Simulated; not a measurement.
## NbW: equation of state with PBEsol

Crystal: NbW.

```
W Nb
1.0
     1.61743   -2.27363    0.00000
     1.61743    2.27363    0.00000
     0.00000    0.00000    4.59849
W Nb
1 1
Cartesian
  1.6174 0.0000 2.2992
  0.0000 0.0000 0.0000
```

The cell comes from a database or a generator and needn't be the stable form of this composition.

```
Program             : unnamed code
Task                : equation of state
Functional          : PBEsol
Potentials or basis : all-electron LAPW, scalar-relativistic
Basis error allowed : 0.001 eV/atom
k mesh              : 10 × 10 × 6
Occupations         : fermi-dirac, width 0.05 eV
Spin                : no spin polarisation
```

```yaml
Equilibrium_volume: 16.43 Å³/atom
Bulk_modulus_at_fixed_shape_and_positions: 250 GPa
Pressure_derivative_of_the_bulk_modulus: 4.1
```

Energy against volume, from the lowest point:
```
volume (Å³/atom)  energy (meV/atom)
          15.896              13.65
          16.234               1.05
          16.572               0.00
          16.911               9.36
          17.249              28.08
          17.587              55.23
          17.925              89.98
```

All runs of the series together: 5.4 min on 1 thread of AMD EPYC 7R43 64-Core Processor (Zen 3), on a shared host.

Caveat: the cell was scaled at fixed shape and fractional positions, which overstates the stiffness of a crystal with free parameters, most of all of layers and chains. The run has no spin-orbit coupling, so splittings on W are missing.
